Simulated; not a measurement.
# CuPt (R-3m): further runs

The runs below take CuPt through elastic constants, phonons, with PBE, PBEsol.

Program: an electronic-structure code. These are calculated values, not measurements. Logs are shortened: lines on timing, memory, paths and dates and some standing lists are left out, and cuts for length are marked.

### Step 1. Starting point

Symmetry: R-3m, No. 166, trigonal system. The conventional cell has a = 2.725 Å, b = 2.725 Å, c = 12.733 Å, α = 90.00°, β = 90.00°, γ = 120.00°. Pt (site symmetry -3m) is surrounded by 6 Cu at 2.64 Å and 6 Pt at 2.72 Å. Cu (site symmetry -3m) has 6 Pt at 2.64 Å and 6 Cu at 2.72 Å as nearest neighbours.

The cell comes from a database or a generator and needn't be the stable form of this composition.

### Step 2. Elastic constants, PBE

input.yaml reads:

```yaml
crystal:
  lattice:
    - [1.3622969706, 0.7865225227, 4.24445499]
    - [-1.3622969706, 0.7865225227, 4.24445499]
    - [0.0, -1.5730450454, 4.24445499]
  atoms:
    - { symbol: Pt, position: [0.5, 0.5, 0.5] }
    - { symbol: Cu, position: [0.0, 0.0, 0.0] }
hamiltonian:
  xc: pbe
  pseudopotentials: { kind: paw }
kpoints:
  mp_grid: { grid: [8, 8, 8] }
scf:
  occupations: { method: fermi_dirac, width: 0.05 }
output:
  forces: true
  stress: true
elastic:
  mode: relaxed_ion
  stencil: two_point
```

Potentials or basis: built-in PAW.

Started as:

```console
$ dft run input.yaml --threads 2 --pin off --max-ram 5632MiB --backend cpu --events-out ev --progress --plain --runs-dir out
```

The log of the run:

```text
Warning: RAYON_NUM_THREADS=2 ignored (pool sized by the plan → 2); use --threads N
Engine: dft, x86_64-unknown-linux-gnu
Pseudopotentials: kind: paw
Pseudopotential: Pt, paw, valence charge 18, recommended cutoff 420 eV (normal), Pt.paw
Pseudopotential: Cu, paw, valence charge 19, recommended cutoff 420 eV (normal), Cu.paw
Functional definition: PBE
  parameter kappa = 0.804
  parameter beta = 0.06672455060314922
  exchange = pbe_x(kappa = kappa, mu = beta*pi^2/3)
  correlation = pbe_c(beta = beta)
Crystal: 2 atoms, lattice volume = 27.287 Å³
Basis set: ecut = 420 eV, 537 PW (Γ), exchange–correlation on 64×64×64 points (8 copies of the dense FFT grid, shifted against one another)
Bands: 23, of which v1, the nominal top of the filled ones, is band 19 counted from 1 (18 counted from 0)
Symmetry: 12 space group operations
Space group: R-3m (ITA 166), of the structure as read, at distance tolerance 3.0e-5 Å
k-points: 65 of 512
Non-local potential: Pt, projectors of the file, l = 0: 3, l = 1: 2, l = 2: 2, l = 3: 1
Non-local potential: Cu, projectors of the file, l = 0: 3, l = 1: 2, l = 2: 3, l = 3: 1
PAW form: soft (Blöchl's): semilocal exchange-correlation on the pseudo side does not see the compensation charge
PAW one-centre angular grid: Pt, 590 points (default); XC on 64 Gauss nodes
PAW one-centre angular grid: Cu, 590 points (default); XC on 64 Gauss nodes
Initial density: superposition of atomic densities (neutral atoms: chi_scale 0, normalization atom), corrected by the library's trained network
Initial wavefunctions: pseudopotential atomic-orbital guess
Functional: x = pbe(κ = 0.804, μ = 0.2195149727645171), c = pbe(β = 0.06672455060314922)
SCF iter   1: F=—  HF=-19148.479375 eV  |F-HF|=—  |Δ(HF+E_count)|=         —  Δρ=5.58e-3  dr2=6.93e-3  ethr=1.77e-3  ⟨swp⟩=5.7  Hψ=5867  notcnv=0
preconditioner: auto → Kerker (q_TF=auto, 2.870 Å⁻¹)  [metal: Δε(μ)=0.065 eV  Ē_g=10.765 eV  σ=0.050 eV  W_gap=0.29  n_scr=14 (ndim 8)  ℏωp=32.6 eV  f_vac=0.000  D(μ)=1.88/eV (n_scr^D=22)]
SCF iter   2: F=—  HF=-19148.479830 eV  |F-HF|=—  |Δ(HF+E_count)|=   4.56e-4  Δρ=2.93e-3  dr2=2.63e-3  ethr=1.87e-5  ⟨swp⟩=2.1  Hψ=2627  notcnv=0
SCF iter   3: F=—  HF=-19148.479398 eV  |F-HF|=—  |Δ(HF+E_count)|=   4.33e-4  Δρ=9.59e-4  dr2=4.22e-4  ethr=7.12e-6  ⟨swp⟩=1.9  Hψ=2095  notcnv=0
SCF iter   4: F=—  HF=-19148.479329 eV  |F-HF|=—  |Δ(HF+E_count)|=   6.83e-5  Δρ=5.05e-4  dr2=6.29e-5  ethr=1.14e-6  ⟨swp⟩=2.2  Hψ=1980  notcnv=0
SCF iter   5: F=—  HF=-19148.479308 eV  |F-HF|=—  |Δ(HF+E_count)|=   2.13e-5  Δρ=8.08e-5  dr2=1.62e-6  ethr=1.70e-7  ⟨swp⟩=2.1  Hψ=1987  notcnv=0
SCF iter   6: F=—  HF=-19148.479314 eV  |F-HF|=—  |Δ(HF+E_count)|=   6.04e-6  Δρ=2.37e-5  dr2=2.25e-7  ethr=4.39e-9  ⟨swp⟩=2.0  Hψ=2121  notcnv=0
SCF iter   7: F=—  HF=-19148.479314 eV  |F-HF|=—  |Δ(HF+E_count)|=   2.89e-8  Δρ=1.25e-5  dr2=3.80e-8  ethr=6.07e-10  ⟨swp⟩=2.4  Hψ=2299  notcnv=0
SCF iter   8: F=—  HF=-19148.479314 eV  |F-HF|=—  |Δ(HF+E_count)|=   1.81e-9  Δρ=1.85e-6  dr2=7.14e-10  ethr=1.03e-10  ⟨swp⟩=2.5  Hψ=2040  notcnv=0
SCF iter   9: F=—  HF=-19148.479314 eV  |F-HF|=—  |Δ(HF+E_count)|=  3.64e-11  Δρ=7.04e-7  dr2=6.49e-11  ethr=1.93e-12  ⟨swp⟩=2.1  Hψ=2548  notcnv=0
SCF iter  10: F=—  HF=-19148.479314 eV  |F-HF|=—  |Δ(HF+E_count)|=  1.46e-11  Δρ=1.34e-7  dr2=3.50e-12  ethr=1.75e-13 (applied; sched 1.00e-12)  ⟨swp⟩=2.5  Hψ=2472  notcnv=0
SCF iter  11: F=—  HF=-19148.479314 eV  |F-HF|=—  |Δ(HF+E_count)|=    0.00e0  Δρ=6.70e-8  dr2=9.72e-13  ethr=9.45e-15 (applied; sched 1.00e-12)  ⟨swp⟩=2.0  Hψ=2686  notcnv=0  defer=15
SCF iter  12: F=-19148.479314 eV  HF=-19148.479314 eV  |F-HF|=0.00e0  |Δ(HF+E_count)|=    0.00e0  Δρ=1.84e-8  dr2=5.09e-14  ethr=1.00e-12  ⟨swp⟩=3.6  Hψ=5817  notcnv=0
the search or the solves at the SCF's close seem to have found levels that the self-consistency loop had missed (the run counts 1). By its estimate they hold under 1e-12 electrons; where the run keeps them, the occupations were computed again with them
SCF 1 converged in 12 iterations: F = -19148.479314 eV  dr2 = 5.09e-14
Crystal: 2 atoms, lattice volume = 27.232 Å³
Symmetry: 4 space group operations
k-points: 150 of 512
Initial density: handed on by an earlier stage of this run
Initial wavefunctions: those handed on with the density
iter 1 solved again at ethr=1.28e-7 eV; its pass at ethr=3.10e-3 eV (dr2=4.73e-5 eV) is discarded
SCF iter   1: F=—  HF=-19148.477182 eV  |F-HF|=—  |Δ(HF+E_count)|=         —  Δρ=3.59e-4  dr2=3.51e-5  ethr=1.28e-7  ⟨swp⟩=2.5  Hψ=16616  notcnv=0  defer=44
preconditioner: auto → Kerker (q_TF=auto, 2.871 Å⁻¹)  [metal: Δε(μ)=0.059 eV  Ē_g=10.781 eV  σ=0.050 eV  W_gap=0.27  n_scr=14 (ndim 8)  ℏωp=32.6 eV  f_vac=0.000  D(μ)=1.90/eV (n_scr^D=22)]
SCF iter   2: F=—  HF=-19148.477179 eV  |F-HF|=—  |Δ(HF+E_count)|=   3.66e-6  Δρ=1.77e-4  dr2=1.25e-5  ethr=9.49e-8  ⟨swp⟩=1.0  Hψ=3406  notcnv=0  defer=44
[... 53 lines left out ...]
SCF 6 converged in 8 iterations: F = -19148.479286 eV  dr2 = 2.43e-14
iter 1 solved again at ethr=1.00e-12 eV; its pass at ethr=3.10e-3 eV (dr2=2.08e-10 eV) is discarded
SCF iter   1: F=—  HF=-19148.479288 eV  |F-HF|=—  |Δ(HF+E_count)|=         —  Δρ=1.99e-6  dr2=2.43e-10  ethr=1.00e-12  ⟨swp⟩=3.3  Hψ=18546  notcnv=0  defer=44
preconditioner: auto → Kerker (q_TF=auto, 2.870 Å⁻¹)  [metal: Δε(μ)=0.013 eV  Ē_g=10.761 eV  σ=0.050 eV  W_gap=0.07  n_scr=14 (ndim 8)  ℏωp=32.6 eV  f_vac=0.000  D(μ)=1.90/eV (n_scr^D=22)]
SCF iter   2: F=—  HF=-19148.479288 eV  |F-HF|=—  |Δ(HF+E_count)|=   1.15e-7  Δρ=1.09e-6  dr2=8.89e-11  ethr=6.57e-13 (applied; sched 1.00e-12)  ⟨swp⟩=2.0  Hψ=6089  notcnv=0  defer=44
SCF iter   3: F=—  HF=-19148.479288 eV  |F-HF|=—  |Δ(HF+E_count)|=  5.82e-11  Δρ=1.10e-7  dr2=1.72e-12  ethr=2.40e-13 (applied; sched 1.00e-12)  ⟨swp⟩=2.3  Hψ=5672  notcnv=0  defer=44
SCF iter   4: F=—  HF=-19148.479288 eV  |F-HF|=—  |Δ(HF+E_count)|=  3.64e-12  Δρ=3.52e-8  dr2=4.46e-13  ethr=4.64e-15 (applied; sched 1.00e-12)  ⟨swp⟩=2.0  Hψ=4823  notcnv=0  defer=44
SCF iter   5: F=—  HF=-19148.479288 eV  |F-HF|=—  |Δ(HF+E_count)|=  3.64e-12  Δρ=4.71e-8  dr2=3.60e-13  ethr=1.21e-15 (applied; sched 1.00e-12)  ⟨swp⟩=2.0  Hψ=5904  notcnv=0  defer=44
SCF iter   6: F=-19148.479288 eV  HF=-19148.479288 eV  |F-HF|=0.00e0  |Δ(HF+E_count)|=    0.00e0  Δρ=7.11e-9  dr2=1.82e-14  ethr=1.00e-12  ⟨swp⟩=2.3  Hψ=11010  notcnv=0
SCF 7 converged in 6 iterations: F = -19148.479288 eV  dr2 = 1.82e-14
SCF converged after 12 iterations
Free energy (F): -19148.479314 eV
Harris-Foulkes:  -19148.479314 eV  (|F-HF|=0.00e0)
Internal energy: -19148.464176 eV  (E = F + TS)
E sigma→0 (E₀):  -19148.471745 eV
Entropy (-TS):   -0.015138 eV (-7.569 meV/atom)
Fermi energy:    19.864513 eV
--- Per-component energies (eV) ---
  E_band       = -479.028061
  E_kinetic    = 938.636063
  E_local      = -5656.608916  (includes V_loc(G=0)·N_el)
  E_nonlocal   = 592.407646
  E_hartree    = 2405.224354
  E_xc         = -351.611591
  E_vxc        = -418.780217  (∫ρ·V_xc dr)
  E_paw        = -11119.441395  (= ΣΔE_a)
  E_vpaw       = -745.131812  (= ΣTr[D̂ρ^β])
  E_aug_tail   = 0.000459  (compensation charges beyond the density's cutoff)
  E_ewald      = -5957.070796
  E_smearing   = -0.015138  (= −TS)
  E_closure    = 0.000000  (closes the sum)
  Σ components = -19148.479314   (vs F -19148.479314, Δ=0.00e0)
--- Forces (eV/Å), atoms counted from 1 ---
  atom   1  Pt     0.00000000     0.00000000     0.00000000
  atom   2  Cu    -0.00000000    -0.00000000     0.00000000
  max |Σ_I F_I| component: 6.24e-29 eV/Å
--- Stress (GPa, compression-positive) ---
        5.909917       0.000000       0.000000
       -0.000000       5.909917       0.000000
        0.000000       0.000000       5.608451
  P = ⅓ Tr σ = 5.8094 GPa (58.094 kbar)
--- Band table (eV; the first three rows and the last of 65) ---
  k-point 0: bands = ["-92.1724", "-78.3723", "-49.5944", "-49.5140", "-49.5140", "-32.4818", "-32.4502", "-32.4502", "10.2959", "13.7657", "16.3002", "16.3002", "17.1683", "17.1683", "17.3673", "18.2170", "18.2170", "19.6187", "19.6187", "19.8731", "25.8656", "35.3255", "38.4642"]
  k-point 1: bands = ["-92.1718", "-78.3681", "-49.5937", "-49.5196", "-49.5154", "-32.5156", "-32.4736", "-32.4662", "10.8524", "14.1483", "16.0283", "16.6705", "16.8803", "17.2779", "17.4570", "17.9518", "18.1513", "18.2873", "19.4612", "21.9214", "26.0441", "35.1135", "36.4990"]
  k-point 2: bands = ["-92.1706", "-78.3578", "-49.5920", "-49.5330", "-49.5189", "-32.6716", "-32.5046", "-32.4538", "12.2869", "14.7501", "15.8650", "16.0403", "17.2255", "17.3171", "17.4911", "17.7135", "18.1355", "18.6797", "19.0846", "23.7200", "27.1072", "30.6558", "35.3946"]
  k-point 64: bands = ["-92.1723", "-78.3723", "-49.5940", "-49.5140", "-49.5140", "-32.4845", "-32.4503", "-32.4503", "11.6387", "13.5690", "16.1820", "16.5639", "16.5639", "17.1979", "17.5560", "17.5560", "18.0452", "18.0452", "18.9129", "18.9129", "32.4711", "35.7128", "35.7779"]
--- Elastic constants: 3 strain directions × 2 members + reference (group order 12) ---
  dense FFT box of the reference and of every strained cell: 32×32×32
  strains applied: 11, 33, 23; error gains: componentwise 1.00 (the most a stress slope's error grows in a printed constant), spectral 1.41 (1 for all six strains in a standard setting)
  C = ∂σ_k/∂η_j (tension-positive GPa; Voigt order 11 22 33 23 13 12):
       376.824    152.014    156.950    -26.255     -0.000      0.000
       152.014    376.824    156.950     26.255      0.000     -0.000
       156.672    156.672    342.978     -0.000      0.000      0.000
       -26.277     26.277     -0.000     69.094      0.000      0.000
        -0.000      0.000      0.000     -0.000     69.094    -26.277
        -0.000      0.000      0.000      0.000    -26.255    112.405
  reference stress σ⁰ (GPa):     -5.910     -5.910     -5.608     -0.000     -0.000      0.000
  C* (energy form; C + prestress term) asymmetry max|C*_kj − C*_jk| = 2.336e-2 GPa — a small one proves nothing (zero by symmetry where the batch's group is 432, −43m or m−3m); a large one is finite-difference/SCF noise where every solve meets its electron count
  moduli (Voigt/Reuss/Hill, GPa): K = 225.32/225.00/225.16   G = 92.18/81.27/86.73   E = 230.58   ν = 0.329
  mechanically stable: yes (min eigenvalue of sym C = 56.71 GPa)
  strain η (Voigt 11):  stress-route row diagonal C_11 = 376.82 GPa, energy-path curvature d²(F+E_count+ΔE)/dδ²/Ω₀ = 377.04 GPa
         δ    σ_11 (GPa)             F (eV)   n_scf  n_hpsi   n_pw
    -2.000e-3      -6.6721      -19148.4771731      10   71873    545   relax 0 steps, max|allowed force component| 0.00e0 eV/Å
     2.000e-3      -5.1648      -19148.4811946       7   60766    548   relax 0 steps, max|allowed force component| 0.00e0 eV/Å
  strain η (Voigt 33):  stress-route row diagonal C_33 = 342.98 GPa, energy-path curvature d²(F+E_count+ΔE)/dδ²/Ω₀ = 342.95 GPa
         δ    σ_33 (GPa)             F (eV)   n_scf  n_hpsi   n_pw
    -2.000e-3      -6.2994      -19148.4772917      10   30631    545   relax 0 steps, max|allowed force component| 1.32e-28 eV/Å
     2.000e-3      -4.9275      -19148.4811025       7   23772    546   relax 0 steps, max|allowed force component| 1.68e-29 eV/Å
  strain η (Voigt 23):  stress-route row diagonal C_44 = 69.09 GPa, energy-path curvature d²(F+E_count+ΔE)/dδ²/Ω₀ = 72.06 GPa
         δ    σ_23 (GPa)             F (eV)   n_scf  n_hpsi   n_pw
    -2.000e-3      -0.1389      -19148.4792857       8   58766    545   relax 0 steps, max|allowed force component| 3.69e-28 eV/Å
     2.000e-3       0.1375      -19148.4792877       6   54444    546   relax 0 steps, max|allowed force component| 0.00e0 eV/Å
```

It took 49 s on 2 threads of Intel Xeon at 2.50GHz (Skylake/Cascade Lake), shared host; peak memory 0.45 GiB.

Results:

```
Free energy            : -19148.4793 eV
Pressure               : 5.8 GPa
Band gap on the k mesh : none (metal or under the smearing width)
Voigt bulk modulus     : 225 GPa
```

Stress tensor (GPa, compression positive):
```
5.91 0.00 0.00
0.00 5.91 0.00
0.00 0.00 5.61
```

Levels at points of the mesh, in eV from the Fermi level:
```csv
k point,band 17,band 18,band 19,band 20,band 21,band 22
"(0.00, 0.00, 0.00)",-1.65,-0.25,-0.25,0.01,6.00,15.46
"(0.00, 0.00, -0.50)",-1.31,0.61,1.04,3.50,6.55,8.86
"(0.00, -0.50, -0.50)",-0.37,-0.07,0.64,1.94,5.29,8.60
"(-0.50, -0.50, -0.50)",-1.82,-1.82,-0.95,-0.95,12.61,15.85
```

Elastic tensor in Voigt notation (GPa, in the Cartesian axes of the cell as first typed):
```
377 152 157 -26   0   0
152 377 157  26   0   0
157 157 343   0   0   0
-26  26   0  69   0   0
  0   0   0   0  69 -26
  0   0   0   0 -26 112
```

Caveat: the cell is more than 3 GPa from zero pressure, which shifts response properties; elastic constants of metals need much finer meshes, so these are rough.

### Step 3. Phonons, PBEsol

Changes to input.yaml since step 2:

```diff
@@ -9,3 +9,3 @@
 hamiltonian:
-  xc: pbe
+  xc: pbesol
   pseudopotentials: { kind: paw }
@@ -15,7 +15,3 @@
   occupations: { method: fermi_dirac, width: 0.05 }
-output:
-  forces: true
-  stress: true
-elastic:
-  mode: relaxed_ion
-  stencil: two_point
+phonons:
+  method: dfpt
```

Potentials or basis: built-in PAW.

Started as:

```console
$ dft run input.yaml --threads 2 --pin off --max-ram 5632MiB --backend cpu --events-out ev --progress --plain --runs-dir out
```

The log of the run:

```text
Warning: RAYON_NUM_THREADS=2 ignored (pool sized by the plan → 2); use --threads N
[... 4 set-up lines as earlier in the session ...]
Functional definition: PBEsol
  exchange = pbesol_x
  correlation = pbesol_c
Crystal: 2 atoms, lattice volume = 27.287 Å³
[... 50 lines left out ...]
  E_closure    = -0.000000  (closes the sum)
  Σ components = -18972.871172   (vs F -18972.871172, Δ=0.00e0)
--- Band table (eV; the first three rows and the last of 150) ---
  k-point 0: bands = ["-92.0361", "-78.6043", "-49.6111", "-49.5274", "-49.5274", "-32.6668", "-32.6371", "-32.6371", "10.0561", "13.5572", "16.1054", "16.1054", "16.9847", "16.9847", "17.1816", "18.0397", "18.0397", "19.4459", "19.4459", "19.6361", "25.6586", "35.0935", "38.2334"]
  k-point 1: bands = ["-92.0356", "-78.6001", "-49.6104", "-49.5331", "-49.5289", "-32.7026", "-32.6586", "-32.6531", "10.6132", "13.9407", "15.8318", "16.4767", "16.6935", "17.0951", "17.2716", "17.7548", "17.9718", "18.1100", "19.2873", "21.7123", "25.8345", "34.8885", "36.2700"]
  k-point 2: bands = ["-92.0343", "-78.5899", "-49.6086", "-49.5467", "-49.5324", "-32.8589", "-32.6916", "-32.6387", "12.0507", "14.5462", "15.6660", "15.8442", "17.0325", "17.1274", "17.3070", "17.5342", "17.9544", "18.5006", "18.9070", "23.5079", "26.8919", "30.4351", "35.1697"]
  k-point 149: bands = ["-92.0361", "-78.6044", "-49.6106", "-49.5274", "-49.5274", "-32.6695", "-32.6372", "-32.6372", "11.3964", "13.3418", "15.9841", "16.3695", "16.3695", "17.0063", "17.3753", "17.3753", "17.8623", "17.8623", "18.7402", "18.7402", "32.2472", "35.4875", "35.5469"]
--- Phonons (Γ-DFPT): 4 representative perturbations + reference, on 150 of 512 k-points (Σ response iterations 13) ---
  k mesh reduced under 2 symmetry operations, with k and −k counted as one. Each operation leaves every solved perturbation unchanged. A smaller set is not used because it would not reduce the number of displacements times k-points to solve
  ASR residual: 4.890e-4 → 0.000e0 eV/Å²; symmetrization residual: 3.691e-5 eV/Å²
  ASR residual per site (eV/Å²): 4.28e-4 4.89e-4
  Γ frequencies (cm⁻¹): 0.00 0.00 0.00 115.01 115.01 237.28
  non-analytic LO–TO correction: not included (Born effective charges unavailable; polar crystals: no LO–TO splitting at Γ)
```

Wall time 73 s (2 threads of Intel Xeon at 2.50GHz (Skylake/Cascade Lake), shared host); peak memory 0.62 GiB.

Results:

| Quantity | Value |
| --- | --- |
| Free energy | -18972.8712 eV |
| Band gap on the k mesh | none (metal or under the smearing width) |
| Highest phonon frequency at Γ | 237 cm⁻¹ |

Phonon frequencies in cm⁻¹ (negative: imaginary):
```csv
q point,frequencies
"(0.000, 0.000, 0.000)",0 0 0 115 115 237
```

Caveat: the PAW data sets come from PBE, with cores solved anew for the run's functional, which leaves a small shift of forces and pressure.
